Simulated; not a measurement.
## CoPd under changes of volume

One of the cells (13.473 Å³/atom); the others are scaled copies at fixed shape and fractional positions:

```
Pd Co
1.0
     1.34593    0.77707    4.29392
    -1.34593    0.77707    4.29392
     0.00000   -1.55415    4.29392
Pd Co
1 1
Cartesian
  0.0000 0.0000 6.4409
  0.0000 0.0000 0.0000
```

The cell comes from a database or a generator and needn't be the stable form of this composition.

| Quantity | Value |
| --- | --- |
| Program | unnamed code |
| Functional | PBEsol |
| Potentials or basis | built-in PAW |
| Cutoff | 420 eV (not typed: the program's choice for these potentials) |
| k mesh | 11 × 11 × 11 |
| Occupations | fermi-dirac, width 0.05 eV |
| Spin | collinear spin, ferromagnetic start |
| Starting moments | [0.0, 2.0] μB |

```csv
volume (Å³/atom),energy over the lowest point (meV/atom),pressure (GPa),moment (μB per cell)
12.665,0.00,1.8,2.16
12.934,0.93,-2.7,2.17
13.203,8.91,-6.6,2.18
13.473,23.09,-10.1,2.19
13.742,42.74,-13.1,2.19
14.012,67.19,-15.8,2.19
14.281,?,?,?
```

Problem. What does the run at 14.281 Å³/atom give?

Solution. Energy over the lowest point 95.83 meV/atom; pressure -18.1 GPa; moment 2.20 μB per cell.

Worked out: A Birch-Murnaghan fit of order 3 (a polynomial in V^(-2/3)) to the other rows has its minimum at 12.76 Å³/atom with B0 = V·E''(V) = 215 GPa and B' = 5.1 at fixed shape and positions, which overstates the stiffness. It gives 95.77 meV/atom at 14.281 Å³/atom, against the run's 95.83, and -dE/dV = -18.2 GPa, against -18.1. A straight line through the other rows of the moment, of slope 0.0233 μB per Å³/atom, extrapolates to 2.20 μB, against the run's 2.20.

Energies are extrapolated to zero smearing.

Caveats: the PAW data sets come from PBE, with cores solved anew for the run's functional, which leaves a small shift of forces and pressure.

Cost: 7 timed runs behind this (PBEsol single point; inputs of 2 atoms) took 11 to 14 s of wall time each (median 14 s), on one thread of Intel Xeon at 2.3 GHz. Launch command: `dft run input.yaml --threads 1 --pin off --max-ram 3584MiB --backend cpu --events-out ev --progress --plain --runs-dir out`. The hosts were shared, so the times are rough. The program was a development build.
